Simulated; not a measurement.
**ZrCl₄, one structure, two calculations**

Cell: a COD entry, ions relaxed with PBE at fixed cell.

Space group Pa-3 (No. 205); a = 10.3200 Å.

```csv
site,Wyckoff,site symmetry,x,y,z
Zr,8c,.3.,0.1297,0.1297,0.1297
Cl9,8c,.3.,0.2595,0.2595,0.2595
Cl17,24d,1,0.9970,0.9987,0.2548
```

One atom of each set is listed.

First run. Computed with an electronic-structure code: DFT, PBE, plane waves and PAW, scalar-relativistic, 420 eV cutoff, Γ-centred 3×3×3 k-points, Fermi–Dirac smearing 0.02 eV.

```
site  V_zz (10²¹ V/m²)     η
  Zr             -1.68  0.00
 Cl9              4.96  0.00
Cl17              5.12  0.04
```

Second run. The same atoms and settings, except that the functional is r2SCAN and the cutoff is 500 eV.

Question: What does the second run give?

Answer: 

```json
{"site": "Zr", "V_zz": "-1.67", "η": "0.00", "change of V_zz": "+0.01"}
{"site": "Cl9", "V_zz": "4.85", "η": "0.00", "change of V_zz": "-0.11"}
{"site": "Cl17", "V_zz": "5.04", "η": "0.05", "change of V_zz": "-0.08"}
```

The largest change of V_zz is on Cl9, from 4.96 to 4.85. In per cent, |V_zz| changes by -1 on Zr, -2 on Cl (all sites that start above 0.5).

Without spin–orbit coupling (the program notes it for Zr) the gradients can shift by some per cent, and by up to a factor of two, as the program warns.

Run times: of two timed runs behind this (inputs of 40 atoms), the shorter needed 99 s of wall time and the longer 3.1 min, on one thread of Intel Xeon 6975P-C (Granite Rapids). Launch command: `dft run input.yaml --threads 1 --pin off --max-ram 3072MiB --backend cpu --events-out ev --progress --plain --runs-dir out`. The hosts were shared with other jobs. The program was a development build.
